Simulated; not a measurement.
## MnCrTe2 under changes of volume

One of the cells (22.270 Å³/atom); the others are scaled copies at fixed shape and fractional positions:

```
Te Mn Cr
1.0
     4.17529    0.00000    0.00000
    -2.08765    3.61591    0.00000
     0.00000    0.00000    5.90038
Te Mn Cr
2 1 1
Direct
  0.66667 0.33333 0.74458
  0.33333 0.66667 0.25542
  0.00000 0.00000 0.00000
  0.00000 0.00000 0.50000
```

The cell comes from a database or a generator and needn't be the stable form of this composition.

| Item | Value |
| --- | --- |
| Program | unnamed code |
| Functional | PBE |
| Potentials or basis | built-in PAW |
| Cutoff | 420 eV (not typed: the program's choice for these potentials) |
| k mesh | 7 × 7 × 5 |
| Occupations | fermi-dirac, width 0.05 eV |
| Spin | collinear spin, ferromagnetic start |
| Starting moments | [0.0, 0.0, 4.0, 3.0] μB |

```csv
volume (Å³/atom),energy over the lowest point (meV/atom),pressure (GPa),moment (μB per cell),largest force (eV/Å)
20.934,23.48,4.5,0.73,0.020
21.379,12.68,3.3,0.76,0.002
21.825,?,?,?,?
22.270,1.21,1.0,0.81,0.036
22.716,0.00,-0.1,0.83,0.049
23.161,1.47,-1.0,0.85,0.061
23.606,5.43,-1.9,0.87,0.070
```

Question: What does the run at 21.825 Å³/atom give?

Answer: Energy over the lowest point 5.34 meV/atom; pressure 2.1 GPa; moment 0.78 μB per cell; largest force 0.021 eV/Å.

Worked out: A Birch-Murnaghan fit of order 3 (a polynomial in V^(-2/3)) to the other rows has its minimum at 22.69 Å³/atom with B0 = V·E''(V) = 50 GPa and B' = 3.3 at fixed shape and positions, which overstates the stiffness. It gives 5.34 meV/atom at 21.825 Å³/atom, against the run's 5.34, and -dE/dV = 2.0 GPa, against 2.1. A straight line through the other rows of the moment, of slope 0.052 μB per Å³/atom, gives 0.78 μB, against the run's 0.78.

Energies are extrapolated to zero smearing.

Caveats: the starting moments weren't kept.

Cost: 7 timed runs behind this (PBE single point; inputs of 4 atoms) took 12 to 21 s of wall time each (median 14 s), on 2 threads of AMD EPYC 7R43 (Zen 3). Launch command: `dft run input.yaml --threads 2 --pin off --max-ram 5120MiB --backend cpu --events-out ev --progress --plain --runs-dir out`. The hosts were shared with other jobs. The program was a development build.
